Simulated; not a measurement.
# CaAl₂SiO₆: Quadrupolar parameters

The cell is a computed structure from the Materials Project (it need not be an observed phase).

```cif
data_CaAl2SiO6
_symmetry_space_group_name_H-M 'P2/c'
_symmetry_Int_Tables_number 13
_cell_length_a 5.3343
_cell_length_b 8.7513
_cell_length_c 9.6969
_cell_angle_alpha 90.000
_cell_angle_beta 105.373
_cell_angle_gamma 90.000
loop_
_atom_site_label
_atom_site_type_symbol
_atom_site_symmetry_multiplicity
_atom_site_Wyckoff_symbol
_atom_site_fract_x
_atom_site_fract_y
_atom_site_fract_z
Ca1 Ca 2 e 0.0000 0.9367 0.7500
Ca2 Ca 2 f 0.5000 0.4420 0.2500
Al5 Al 4 g 0.1761 0.6537 0.9663
Al9 Al 2 e 0.0000 0.3472 0.7500
Al10 Al 2 f 0.5000 0.8392 0.2500
Si Si 4 g 0.6737 0.1521 0.4578
O17 O 4 g 0.7626 0.1576 0.6358
O18 O 4 g 0.6943 0.9873 0.3822
O19 O 4 g 0.3822 0.2248 0.3958
O20 O 4 g 0.2676 0.6771 0.1541
O21 O 4 g 0.1959 0.4803 0.8831
O22 O 4 g 0.8675 0.7369 0.8944
```

One atom of each set is listed.

All values are calculated (DFT, r2SCAN, plane waves and PAW, scalar-relativistic, 500 eV cutoff, Γ-centred 4×3×3 k-points, Fermi–Dirac smearing 0.02 eV), not measured.

Conventions: |V_zz| ≥ |V_yy| ≥ |V_xx|, η = (V_xx − V_yy)/V_zz, C_Q = eQV_zz/h. ν_Q = 3|C_Q|/[2I(2I − 1)].

Ca-43: I = 7/2, Q = -40.80 mb; ²⁷Al: I = 5/2, Q = 146.6 mb; ¹⁷O: I = 5/2, Q = -25.58 mb. Q values from Pyykkö, Mol. Phys. 116, 1328 (2018).

```tsv
site	atoms	first shell	C_Q (MHz)	η	ν_Q (MHz)
Ca1	2	8 O at 2.41–2.57 Å	-3.21	0.10	0.229
Ca2	2	8 O at 2.42–2.61 Å	-4.13	0.20	0.295
Al5	4	4 O at 1.74–1.79 Å	-9.49	0.44	1.42
Al9	2	6 O at 1.84–2.20 Å	5.51	0.51	0.826
Al10	2	6 O at 1.92–2.00 Å	4.18	0.19	0.627
O17	4	1 Si at 1.66 Å, 2 Al at 2.00–2.20 Å; also 1 Ca at 2.41 Å	-3.50	0.55	0.525
O18	4	1 Si at 1.63 Å, 1 Al at 1.92 Å, angle 144°; also 1 Ca at 2.42 Å	-4.47	0.19	0.670
O19	4	1 Si at 1.64 Å, 1 Al at 1.79 Å, angle 135°; also 2 Ca at 2.55–2.57 Å	-3.59	0.29	0.539
O20	4	3 Al at 1.77–1.95 Å; also 1 Ca at 2.45 Å	2.44	0.15	0.366
O21	4	2 Al at 1.74–1.84 Å, angle 142°; also 1 Ca at 2.42 Å, 1 Al at 3.00 Å	-2.60	0.37	0.390
O22	4	1 Si at 1.65 Å, 1 Al at 1.77 Å, angle 135°; also 2 Ca at 2.46–2.61 Å	-3.53	0.35	0.530
```

At O18 and O21 V_zz runs parallel to the line that joins its two neighbours (within 10°) in each case. At O17 V_zz points along its shortest bond, to Si (within 11°). At O19 V_zz points along the shorter of its two bonds, to Si (within 12°).

Si has no stable isotope with a ground-state quadrupole moment in the table, so these sites are left out.

At this cell the r2SCAN pressure is -6 GPa, so with r2SCAN the cell would shrink if it were relaxed. The entry's cell may itself be off. The largest force is 0.4 eV/Å, so the atoms aren't at the calculated equilibrium and relaxing them would move these values. With these PAW files V_zz is typically within 2 to 3 % of all-electron values, but misses above 10 % occur on Al.

Cost: the run behind this (40 atoms in its input) took 3.5 min (wall time) on one thread of Arm Neoverse V2. Command: `dft run input.yaml --threads 1 --pin off --max-ram 3072MiB --backend cpu --events-out ev --progress --plain --runs-dir out`. The host was shared with other jobs. The program was a development build.
